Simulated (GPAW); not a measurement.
Crystal: MgSe.

```
CELL_PARAMETERS angstrom
0.00000 2.72550 2.72550
2.72550 0.00000 2.72550
2.72550 2.72550 0.00000
ATOMIC_POSITIONS crystal
Se 0.50000 0.50000 0.50000
Mg 0.00000 0.00000 0.00000
```

```yaml
Program: GPAW 26.7.0
Task: relaxation of cell and atoms
Functional: PBEsol
Dispersion: D3(BJ)
Potentials_or_basis: PAW data sets generated in the run's folder for this functional
Cutoff: 800 eV
Basis: pw
k_mesh: 8 × 8 × 8
Occupations: fermi-dirac, width 0.05 eV
Spin: no spin polarisation
```

At the start: pressure -2.6 GPa; volume 20.25 Å³/atom.

Where does the relaxation end?

Over 3 steps the energy falls by 6.9 meV/atom and the volume is 19.41 Å³/atom (-4.1 %); space group Fm-3m (No. 225, to 0.05 Å).

The path:
| step | energy change (eV) | largest force (eV/Å) | pressure (GPa) | volume (Å³) |
| --- | --- | --- | --- | --- |
| 1 | 0.0000 | 0.0000 | -2.65 | 40.49 |
| 2 | -0.0044 | 0.0000 | -2.21 | 40.20 |
| 3 | -0.0137 | 0.0000 | 0.11 | 38.82 |

Final structure:
```
Se Mg
1.0
     0.00000    2.68747    2.68747
     2.68747    0.00000    2.68747
     2.68747    2.68747    0.00000
Se Mg
1 1
Direct
  0.50000 0.50000 0.50000
  0.00000 0.00000 0.00000
```

Caveat: the real-space grid changes only in steps as the cell moves.

The PBEsol+D3(BJ) cell relaxation behind this (2 atoms in its input) took 30 s of wall time on one thread of Intel Xeon 6975P-C (Granite Rapids). The host was shared with other jobs.
